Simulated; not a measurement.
# Settings compared: YCo3B2

input.yaml:

```yaml
crystal:
  lattice:
    - [2.520958, 4.366422, 0.0]
    - [-2.520958, 4.366422, 0.0]
    - [0.0, 0.0, 3.029541]
  atoms:
    - { symbol: Co, position: [0.5, 0.5, 0.5] }
    - { symbol: Co, position: [0.5, 0.0, 0.5] }
    - { symbol: Co, position: [0.0, 0.5, 0.5] }
    - { symbol: "Y", position: [0.0, 0.0, 0.0] }
    - { symbol: B, position: [0.3333, 0.3334, 0.0] }
    - { symbol: B, position: [0.6666, 0.6667, 0.0] }
  symmetry: { tolerance: 0.0003 }
kpoints:
  mp_grid: { grid: [4, 4, 6], shift: [0, 0, 0] }
magnetization:
  spin_polarized: false
scf:
  occupations: { method: fermi_dirac }
hamiltonian:
  pseudopotentials: { kind: paw }
  xc: pbe
basis:
  ecutwfc: 420
output:
  forces: true
  stress: true
  eigenvalues: true
relax:
  max_steps: 40
  cell: {}
```

Run with:

```bash
dft run input.yaml --threads 1 --pin off --max-ram 2560MiB --backend cpu --events-out ev --progress --plain --runs-dir out
```

Origin of the cell: a database entry, scaled a little.

The smearing width isn't typed, so it takes its default of 0.1 eV.

Output of this run (shortened):

```
SCF iter   1: F=—  HF=-19541.982100 eV  Δρ=6.44e-3  dr2=1.49e-2
SCF iter   2: F=—  HF=-19541.980620 eV  Δρ=2.37e-3  dr2=2.99e-3
SCF iter   3: F=—  HF=-19541.980137 eV  Δρ=5.58e-4  dr2=3.83e-4
SCF iter   4: F=—  HF=-19541.980085 eV  Δρ=2.18e-4  dr2=2.36e-5
SCF iter   5: F=—  HF=-19541.980100 eV  Δρ=7.45e-5  dr2=2.71e-6
SCF iter   6: F=—  HF=-19541.980099 eV  Δρ=2.02e-5  dr2=1.69e-7
SCF iter   7: F=-19541.980099 eV  HF=-19541.980099 eV  Δρ=8.29e-6  dr2=4.59e-8
relax step   1: F+E_penalty+E_count = -19541.980099 eV  Δ(F+E_penalty+E_count) = +0.000e0 eV  max|allowed force component| = 3.392e-17 eV/Å  Δτ_max = 0.0000 Å  P = -4.089 GPa  Ω = 66.696 Å³ […]
relax step   2: F+E_penalty+E_count = -19541.997627 eV  Δ(F+E_penalty+E_count) = -1.753e-2 eV  max|allowed force component| = 3.392e-17 eV/Å  Δτ_max = 0.0000 Å  P = -1.014 GPa  Ω = 65.664 Å³ […]
relax step   3: F+E_penalty+E_count = -19541.999082 eV  Δ(F+E_penalty+E_count) = -1.455e-3 eV  max|allowed force component| = 4.472e-17 eV/Å  Δτ_max = 0.0000 Å  P = -0.041 GPa  Ω = 65.351 Å³ […]
relax step   4: F+E_penalty+E_count = -19541.999168 eV  Δ(F+E_penalty+E_count) = -8.625e-5 eV  max|allowed force component| = 1.110e-16 eV/Å  Δτ_max = 0.0000 Å  P = +0.000 GPa  Ω = 65.336 Å³ […]
relax step   5: F+E_penalty+E_count = -19541.998038 eV  Δ(F+E_penalty+E_count) = +1.131e-3 eV  max|allowed force component| = 4.318e-17 eV/Å  Δτ_max = 0.0000 Å  P = -0.020 GPa  Ω = 65.336 Å³  stress off target by 2.11e-2 GPa […]
SCF 5 converged in 6 iterations: F = -19541.998038 eV  dr2 = 8.21e-12
basis re-selected at this cell: Δ(F+E_penalty+E_count) = +1.131e-3 eV, ΔP = -0.021 GPa vs the last step (what re-selecting the basis moved, of the pressure what is left beyond the Pulay corre […]
SCF converged after 6 iterations
Free energy (F): -19541.998038 eV
Harris-Foulkes:  -19541.998038 eV  (|F-HF|=3.64e-12)
Internal energy: -19541.887621 eV  (E = F + TS)
E sigma→0 (E₀):  -19541.942829 eV
Entropy (-TS):   -0.110417 eV (-18.403 meV/atom)
Fermi energy:    16.205966 eV
--- Per-component energies (eV) ---
  E_band       = -825.358068
  E_kinetic    = 1775.099575
  E_local      = -10750.742669  (includes V_loc(G=0)·N_el)
  E_nonlocal   = 1430.078178
  E_hartree    = 4570.926319
  E_xc         = -720.190715
  E_vxc        = -898.606473  (∫ρ·V_xc dr)
  E_paw        = -7526.362815  (= ΣΔE_a)
  E_vpaw       = -1523.039725  (= ΣTr[D̂ρ^β])
  E_aug_tail   = 0.000215  (compensation charges beyond the density's cutoff)
  E_ewald      = -8320.695709
  E_smearing   = -0.110417  (= −TS)
  Σ components = -19541.998038   (vs F -19541.998038, Δ=0.00e0)
--- Forces (eV/Å), atoms counted from 1 ---
  atom   1  Co    -0.000000     0.000000     0.000000
  atom   2  Co    -0.000000     0.000000     0.000000
  atom   3  Co     0.000000    -0.000000     0.000000
  atom   4  Y     -0.000000     0.000000     0.000000
  atom   5  B     -0.000000    -0.000000     0.000000
  atom   6  B      0.000000     0.000000     0.000000
  max |Σ_I F_I| component: 1.85e-17 eV/Å
--- Stress (GPa, compression-positive) ---
       -0.019998       0.000000       0.000000
        0.000000      -0.019998      -0.000000
        0.000000      -0.000000      -0.021150
  P = ⅓ Tr σ = -0.0204 GPa (-0.204 kbar)
--- Relaxed structure (4 steps of the walk, 4 accepted, 1 SCFs on fresh bases) ---
  F+E_penalty+E_count = -19541.998038 eV   max|allowed force component| = 4.318e-17 eV/Å   (the final SCF, on the basis selected at the relaxed cell)
  cell:  # Å, volume = 65.3363 Å³
    - [2.501825, 4.333288, 0.0]
    - [-2.501825, 4.333288, 0.0]
    - [0.0, 0.0, 3.013353]
  atoms:
    - { symbol: Co, position: [0.5, 0.5, 0.5] }
    - { symbol: Co, position: [0.5, 0.0, 0.5] }
    - { symbol: Co, position: [0.0, 0.5, 0.5] }
    - { symbol: Y, position: [2.313e-17, 6.511e-18, 0.0] }
    - { symbol: B, position: [0.333333, 0.333333, 0.0] }
    - { symbol: B, position: [0.666667, 0.666667, 0.0] }
```

The same input was run again with these changes:

1. `scf.occupations.method` fermi_dirac → cold; `scf.occupations.width` default → 0.01
2. `hamiltonian.dispersion` default → d3bj; `scf.occupations.method` fermi_dirac → tetrahedron
3. `basis.ecutwfc` 420 → "400 eV"; `scf.occupations.method` fermi_dirac → tetrahedron
4. `hamiltonian.hubbard` default → { sites: [{ species: Co, l: d, u_eff: 1.0 }], double_counting: fll }

```
 run        end  SCF iterations  volume (Å³/atom)  max force component (eV/Å)  moment (μB)  ΔE(σ→0) (meV/atom)
base  converged              31             10.89                       0.000            –                   0
   1  converged              27             10.88                       0.000            –               -0.57
   2  converged              58             10.59                       0.000            –                   –
   3  converged              60             10.89                       0.000            –                0.55
   4  converged              36             10.87                       0.000            –                   –
```

Energies are compared only where functional, datasets, charge and starting cell are the same.

Caveats of the base run: no spin polarisation, so a magnetic state may lie lower; the k mesh is coarse if the cell is a metal; the relaxation held the start's symmetry, so the end may be a saddle point.

Run 2: forces and stress under tetrahedra may miss the slope of the energy.
Run 3: forces and stress under tetrahedra may miss the slope of the energy; the cutoff lies below the datasets' advice.

The base run took 8.9 s on 1 thread of Intel(R) Xeon(R) Platinum 8559C (Emerald Rapids), on a shared host, peak memory 0.44 GiB, from the program's own first density.
